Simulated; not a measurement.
One relaxed cell of Sr₂NCl at several levels

A database entry relaxed whole under r2SCAN at zero pressure (R-3m, No. 166):

```
Sr N Cl
1.0
     1.94438    1.12259    7.03444
    -1.94438    1.12259    7.03444
     0.00000   -2.24518    7.03444
Sr N Cl
2 1 1
Direct
  0.23020 0.23020 0.23020
  0.76980 0.76980 0.76980
  0.50000 0.50000 0.50000
  0.00000 0.00000 0.00000
```

Its volume is 23.03 Å³ an atom, +1.0 % against the entry's 22.81, a cell as deposited in COD (2006).

Single points on this cell with plane-wave PAW DFT (r2SCAN 500 eV, hybrids 420 eV; fermi-dirac occupations of width 0.020 eV; no moments): r2SCAN on a 8×8×8 Γ-centred mesh; HSE06 on a 4×4×4 Γ-centred mesh; PBE0 on a 4×4×4 Γ-centred mesh.

Question: What does each level give for gap and charges?

Answer: The runs give:

```tsv
level	gap (eV), or kind	pressure (GPa)	Bader charge of Sr (e)	Bader charge of N (e)	Bader charge of Cl (e)
r2SCAN	2.21	0.0	+1.44	-2.01	-0.87
HSE06	2.92	-0.1	+1.45	-2.03	-0.87
PBE0	3.64	-0.1	+1.45	-2.03	-0.87
```

Under r2SCAN the gap is 2.21 eV, over mesh and band path. HSE06 moves it by +0.71 eV and PBE0 by +1.43 eV; PBE0 keeps its exact exchange at long range, which widens the gap over HSE06's by 0.72 eV on their common mesh.

Caveats: the relaxation kept the start's symmetry; HSE06 is read on its mesh and at the zone's corners, PBE0 on its mesh alone; hybrid pressures are good to a few tenths of a GPa; pressure is positive in compression.

Run times: 4 timed runs behind this (inputs of 4 atoms) needed 40 s to 2.1 min of wall time each, on 2 threads of Intel Xeon Platinum 8259CL (Skylake/Cascade Lake). Launch command: `dft run input.yaml --threads 2 --pin off --max-ram 5632MiB --backend cpu --events-out ev --progress --plain --runs-dir out`. The hosts were shared, so the times are rough. The program was a development build.
